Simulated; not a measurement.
Cell and atoms are relaxed with the symmetry kept. Start:

```cif
data_structure
_symmetry_space_group_name_H-M 'P 1'
_symmetry_Int_Tables_number 1
_cell_length_a 5.2178
_cell_length_b 5.2178
_cell_length_c 8.9930
_cell_angle_alpha 115.050
_cell_angle_beta 115.050
_cell_angle_gamma 53.980
_cell_volume 174.24
loop_
_atom_site_label
_atom_site_type_symbol
_atom_site_fract_x
_atom_site_fract_y
_atom_site_fract_z
_atom_site_occupancy
Ba1 Ba 0.85540 0.14460 0.25000 1
Ba2 Ba 0.14460 0.85540 0.75000 1
S1 S 0.80580 0.51480 0.02060 1
S2 S 0.48520 0.19420 0.47940 1
S3 S 0.19420 0.48520 0.97940 1
S4 S 0.51480 0.80580 0.52060 1
```

Method: DFT LDA, scalar-relativistic, plane waves, PAW.

Plane waves to 420 eV, a k mesh through Γ of 8×8×4 on the computed 6-atom cell and Gaussian smearing (0.02 eV); no spin polarisation.

Question: What does it relax to?

Answer: The volume goes down by 1.74 Å³/atom to 27.30 Å³/atom, and the energy falls by 15.4 meV/atom. Final structure:
```cif
data_structure
_symmetry_space_group_name_H-M 'P 1'
_symmetry_Int_Tables_number 1
_cell_length_a 5.0559
_cell_length_b 5.0559
_cell_length_c 8.8924
_cell_angle_alpha 114.548
_cell_angle_beta 114.548
_cell_angle_gamma 54.608
_cell_volume 163.80
loop_
_atom_site_label
_atom_site_type_symbol
_atom_site_fract_x
_atom_site_fract_y
_atom_site_fract_z
_atom_site_occupancy
Ba1 Ba 0.85952 0.14048 0.25000 1
Ba2 Ba 0.14048 0.85952 0.75000 1
S1 S 0.80132 0.51504 0.02210 1
S2 S 0.48496 0.19868 0.47790 1
S3 S 0.19868 0.48496 0.97790 1
S4 S 0.51504 0.80132 0.52210 1
```

A run of the LDA cell relaxation behind this (6 atoms in its input) needed 1.9 min of wall time on one thread of Arm Neoverse V2, with a peak memory of 0.58 GiB. Command: `dft run input.yaml --threads 1 --pin off --max-ram 2560MiB --backend cpu --events-out ev --progress --plain --runs-dir out`. The host was shared, and the program was a development build.
